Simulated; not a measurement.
All numbers below come from an electronic-structure code, DFT PBE, scalar-relativistic, plane waves, PAW. All cells share a 420 eV cutoff and Γ-centred k meshes spaced at most about 0.3 Å⁻¹ (about 0.25 or finer for metals, 2π included). No spin polarisation.

All energies are static (0 K, no zero-point motion).

Question: Which of these relaxed structures of NbC is the lowest in energy?
1.

```
CELL_PARAMETERS angstrom
0.00000 2.24254 2.24254
2.24254 0.00000 2.24254
2.24254 2.24254 0.00000
ATOMIC_POSITIONS crystal
Nb 0.00000 0.00000 0.00000
C 0.50000 0.50000 0.50000
```

2.

```
CELL_PARAMETERS angstrom
1.90949 -2.03701 0.00000
1.90949 2.03701 0.00000
0.00000 0.00000 2.80253
ATOMIC_POSITIONS crystal
Nb 0.00000 0.00000 0.00000
C 0.50000 0.50000 0.50000
```

Answer: 1. The other, cell 2, lies 0.93 eV/atom higher. Forms: cell 1 rock salt type, Fm-3m; cell 2 Cmmm. Counting C atoms around Nb (those within 1.25 times the shortest such distance or 1.15 times the sum of covalent radii): cell 1 has Nb 6; cell 2 has Nb 8. Origin: cell 1, reached from a cell as deposited in COD, among other starts; cell 2, invented. Shaken at random and relaxed again, cell 1 came back.

Cells without such a test can be saddle points. Some types were kept out of the candidates beforehand, so the set may lack a known form.
